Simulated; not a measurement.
## HgPt: changes ranked by their effect on the pressure

```xyz
2
Lattice="2.9710 0.0000 0.0000 0.0000 2.9710 0.0000 0.0000 0.0000 3.8250" Properties=species:S:1:pos:R:3 pbc="T T T"
Hg    0.0000    0.0000    0.0000
Pt    1.4855    1.4855    1.9125
```

Atoms are numbered in the order listed.

The conventional cell has a = 2.971 Å, b = 2.971 Å, c = 3.825 Å, α = 90.00°, β = 90.00°, γ = 90.00°. Hg (atom 1) is surrounded by 8 Pt at 2.84 Å and 4 Hg at 2.97 Å. Around Pt (atom 2) lie 8 Hg at 2.84 Å and 4 Pt at 2.97 Å.

The cell comes from COD entry 1523215, which wasn't checked; take it as a given geometry.

Computed with DFT, PBE, all-electron LAPW, scalar-relativistic.

Sampling and basis: a Γ-centred 12×12×10 k mesh, Fermi–Dirac smearing of 0.03 eV, basis error target 0.5 meV/atom, no spin polarisation.

Spin–orbit coupling is off unless a change turns it on.

In this reference run the pressure is 11.9 GPa (positive in compression). Each change below is made alone, on the same k mesh, with fractional coordinates held unless an atom is moved; x, y and z are the Cartesian axes.

(1) One change shifts the pressure by -8.9 GPa. Which?
A. equal xy, yz and zx engineering shear strains of +4 %
B. equal xy, yz and zx engineering shear strains of -2 %
C. functional pbesol
D. functional r2scan
E. volume scaled by 0.975
F. volume scaled by 1.025

Results:

(1) C. The others give: volume scaled by 0.975, +5.7 GPa; equal xy, yz and zx engineering shear strains of +4 %, +0.9 GPa; functional r2scan, -4.4 GPa; equal xy, yz and zx engineering shear strains of -2 %, +0.3 GPa; volume scaled by 1.025, -4.9 GPa.

Time and hardware: 7 timed runs behind this (inputs of 2 atoms) took 55 s to 5 min of wall time each (median 1.7 min), on one thread of Arm Neoverse V1 or Intel Xeon Platinum 8488C (Sapphire Rapids), where recorded. Launch command: `dft run input.yaml --threads 1 --pin off --max-ram 2048MiB --backend cpu --events-out ev --progress --plain --runs-dir out`. Some hosts were shared, so the times are rough. The program was a development build.
